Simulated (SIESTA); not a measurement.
Runs of SIESTA 5.4.2 on GaP. It takes space group P6_3mc (No. 186, hexagonal). Conventional cell: a = 3.842 Å, b = 3.842 Å, c = 6.333 Å, α = 90.00°, β = 90.00°, γ = 120.00°. Ga (site symmetry 3m) has 4 P at 2.36 to 2.37 Å as nearest neighbours. Around P (site symmetry 3m) lie 4 Ga at 2.36 to 2.37 Å. Measurements of this composition are mostly on another form, of space group No. 216.

| task | level | potentials or basis | gap on the mesh (eV) | pressure (GPa) | V0 of scaled cells (Å³/atom) | B0 (GPa) | largest force (eV/Å) |
| --- | --- | --- | --- | --- | --- | --- | --- |
| band structure | LDA | PseudoDojo 0.4 standard (LDA files), DZP (energy shift 0.003 Ry; two zetas on semicore shells) | 1.20 | -2.2 | - | - | - |
| band structure | PBEsol | PseudoDojo 0.4 standard (PBEsol files), DZP (energy shift 0.003 Ry; two zetas on semicore shells) | 1.28 | 0.1 | - | - | 0.01 |
| single point | PBEsol | PseudoDojo 0.4 standard (PBEsol files), DZP (energy shift 0.003 Ry; two zetas on semicore shells) | 1.28 | 0.1 | - | - | 0.01 |
| equation of state | LDA | PseudoDojo 0.4 standard (LDA files), DZP (energy shift 0.003 Ry; two zetas on semicore shells) | - | - | (a) | (b) | - |
| equation of state | PBEsol | PseudoDojo 0.4 standard (PBEsol files), DZP (energy shift 0.003 Ry; two zetas on semicore shells) | - | - | 20.26 | 84 | - |

Alike in all rows: no spin polarisation; cell as given; k mesh 8 × 8 × 4; smearing fermi-dirac 0.05 eV; grid cutoff 800 Ry; energy shift 0.003 Ry.

Question: Estimate the missing entries.

Answer: (a) 19.70; (b) 89.

Caveats: the basis of atomic orbitals isn't converged, which shifts pressures, moduli and gaps; the cell was scaled at fixed shape and fractional positions, which overstates the stiffness of a crystal with free parameters, most of all of layers and chains (some runs).

A k mesh can miss the band edges, and the runs leave out spin-orbit coupling on Ga.

Wall-clock times with 4 atoms in the input: LDA band structure, 2.3 min; PBEsol band structure, 2.4 min; PBEsol single point, 2.4 min; LDA equation of state, 16 min; PBEsol equation of state, 17 min. They ran on one thread of Arm Neoverse V1 or Arm Neoverse V2. Each time covers all that its run computed. The hosts were shared, so the times are rough.
